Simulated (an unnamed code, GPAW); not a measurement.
Given: the input of a run of GPAW 26.7.0 (ASE script) on VClO. Atoms were shifted at random by some hundredths of an Å from the given cell, which wasn't relaxed again for these runs. 

File run.py:

```python
from ase import Atoms
from ase.dft.bandgap import bandgap
from ase.io import write
from ase.units import GPa
from ase.parallel import parprint
from gpaw import GPAW, PW, setup_paths

setup_paths.insert(0, '.')

atoms = Atoms(['V', 'V', 'Cl', 'Cl', 'O', 'O'],
              cell=[[3.3, 0.0, 0.0],
                    [0.0, 3.78, 0.0],
                    [0.0, 0.0, 7.91]],
              scaled_positions=[[0.500798, -0.006747, 0.881432],
                                [-0.00137, 0.50383, 0.106828],
                                [-0.007168, 0.002167, 0.66854],
                                [0.492644, 0.495008, 0.330099],
                                [-0.012325, -0.009269, 0.04936],
                                [0.529936, 0.503733, 0.954529]],
              pbc=True)
atoms.set_initial_magnetic_moments([2.0, 2.0, 0.0, 0.0, 0.0, 0.0])

calc = GPAW(mode=PW(800),
            xc='PBEsol',
            kpts={'size': (8, 7, 4), 'gamma': True},
            occupations={'name': 'fermi-dirac', 'width': 0.05},
            nbands=46,
            convergence={'density': 1e-05, 'energy': 1e-05},
            maxiter=150,
            txt='gpaw.txt')
atoms.calc = calc
energy = atoms.get_potential_energy()
forces = atoms.get_forces()
stress = atoms.get_stress()
calc.write('gs.gpw')
write('result.traj', atoms)
parprint(f'Energy: {energy:.6f} eV')
parprint('Forces (eV/A):')
parprint(forces.round(4))
parprint('Stress (GPa):', (stress / GPa).round(3))
parprint('Moments:', calc.get_magnetic_moments().round(3))
parprint('Fermi level:', round(calc.get_fermi_level(), 4), 'eV')
parprint(f'Gap: {bandgap(calc)[0]:.4f} eV, direct: {bandgap(calc, direct=True)[0]:.4f} eV')
```

Potentials or basis: PAW data sets generated in the run's folder for this functional, pw.

Run with:

```sh
$ gpaw-setup -f PBEsol Cl O V
$ OMP_NUM_THREADS=1 mpirun -n 4 gpaw python run.py
```

Q: Set up the same calculation for the unnamed code. Potentials or basis there: all-electron LAPW, scalar-relativistic.

A: As run (cutoffs and basis follow the program's own potentials, and thresholds, step limits or extra output files can differ):

File input.yaml:

```yaml
crystal:
  lattice:
    - [3.3, 0.0, 0.0]
    - [0.0, 3.78, 0.0]
    - [0.0, 0.0, 7.91]
  atoms:
    - { symbol: V, position: [0.500798, -0.006747, 0.881432], spin: 2.0 }
    - { symbol: V, position: [-0.00137, 0.50383, 0.106828], spin: 2.0 }
    - { symbol: Cl, position: [-0.007168, 0.002167, 0.66854] }
    - { symbol: Cl, position: [0.492644, 0.495008, 0.330099] }
    - { symbol: O, position: [-0.012325, -0.009269, 0.04936] }
    - { symbol: O, position: [0.529936, 0.503733, 0.954529] }
kpoints:
  mp_grid: { grid: [8, 7, 4] }
scf:
  occupations: { method: fermi_dirac, width: 0.05 }
hamiltonian:
  xc: pbesol
  pseudopotentials: { kind: all_electron, lapw: { basis_error: 0.001 } }
magnetization:
  spin_polarized: true
output:
  forces: true
  stress: true
  eigenvalues: true
  populations: true
```

Potentials or basis: all-electron LAPW, scalar-relativistic.

Command:

```console
$ dft run input.yaml --threads 4 --pin off --max-ram 14336MiB --backend cpu --events-out ev --progress --plain --runs-dir out
```

Both were run:

|  | GPAW | unnamed code |
| --- | --- | --- |
| Pressure | -1.7 GPa | -2.8 GPa |
| Largest force | 1.132 eV/Å | 1.070 eV/Å |
| Net moment | 4.00 μB per cell | 4.00 μB per cell |

Where the unnamed code's input types no cutoff or centring, it takes its own default and a Γ-centred mesh.

The magnetic state is the one that the start led to; the real crystal's order can differ.

Pressure is positive in compression.

Wall time with 6 atoms in the input: PBEsol single point in the unnamed code, 12 min on 4 threads of Arm Neoverse V1. Time covers all that its run computed. The hosts were shared with other jobs. The unnamed code was a development build.
